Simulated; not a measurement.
Gradients around a point defect in NaH with Li replacing Na

Defect: Li replacing Na, neutral cell, 54 atoms; a supercell of NaH (rock salt type, Fm-3m) built from a Materials Project structure (computed, not necessarily an observed phase), with the ions relaxed around the defect (PBE).

```cif
data_Na26LiH27
_symmetry_space_group_name_H-M 'Fm-3m'
_symmetry_Int_Tables_number 225
_cell_length_a 14.3185
_cell_length_b 14.3185
_cell_length_c 14.3185
_cell_angle_alpha 90.000
_cell_angle_beta 90.000
_cell_angle_gamma 90.000
loop_
_atom_site_label
_atom_site_type_symbol
_atom_site_symmetry_multiplicity
_atom_site_Wyckoff_symbol
_atom_site_fract_x
_atom_site_fract_y
_atom_site_fract_z
Li Li 4 a 0.0000 0.0000 0.0000
Na2 Na 48 h 0.1650 0.1650 0.0000
Na5 Na 32 f 0.3331 0.1669 0.1669
Na15 Na 24 e 0.5000 0.5000 0.3332
H28 H 32 f 0.1667 0.1667 0.1667
H30 H 24 e 0.5000 0.5000 0.1583
H32 H 48 i 0.5000 0.3334 0.3334
H41 H 4 b 0.5000 0.5000 0.5000
```

One atom of each set is listed; the run and its k-mesh use a cell of 54 atoms with edges of 10.12, 10.12, 10.12 Å.

All values are calculated (DFT, PBE, plane waves and PAW, scalar-relativistic, 420 eV cutoff, Γ-centred 3×3×3 k-points, Fermi–Dirac smearing 0.01 eV), not measured.

Conventions: |V_zz| ≥ |V_yy| ≥ |V_xx|, η = (V_xx − V_yy)/V_zz, C_Q = eQV_zz/h.

Moments used: Q(7Li) = -40.10 mb; Q(2H) = 2.858 mb; Q(23Na) = 104.0 mb.

Problem. List the sites by distance from the defect with their parameters.

Solution. The run is not spin-polarised.

```tsv
site	atoms alike	distance (Å)	to the next image (Å)	V_zz (10²¹ V/m²)	η	C_Q (MHz)
Li	1	0.00	10.12	0.00	–	0
H30	6	2.27	8.67	-0.062	0.00	-0.004
Na2	12	3.34	6.78	-0.16	0.90	-0.406
H28	8	4.13	7.16	0.004	0.00	0.000
Na15	6	4.77	7.55	0.22	0.00	0.550
H32	12	5.34	5.34	-0.005	0.51	0.000
Na5	8	5.85	5.85	0.008	0.00	0.020
H41	1	7.16	7.16	0.00	–	0
```

In the pure host every site is cubic and has no gradient, so all of these come from the defect and its images; values under about 0.05 can also be noise of the relaxation.

The impurity has 6 H at 2.27 Å.

The defect repeats with the cell of 54 atoms, so it feels its images. H32, Na5 and H41 lie about as near to a second image as to the first, so V_zz and η there (zeros too) aren't those beside a lone defect. The relaxation keeps the site symmetry m-3m of the start, so the impurity can't leave its site; a start off the site could end lower. Where η is near 1 the sign of V_zz means little.

Time and hardware: the run behind this (54 atoms in its input) took 71 s of wall time on one thread of Intel Xeon 6975P-C (Granite Rapids). Launch command: `dft run input.yaml --threads 1 --pin off --max-ram 3072MiB --backend cpu --events-out ev --progress --plain --runs-dir out`. The machine was shared, so the time is rough. The program was a development build.
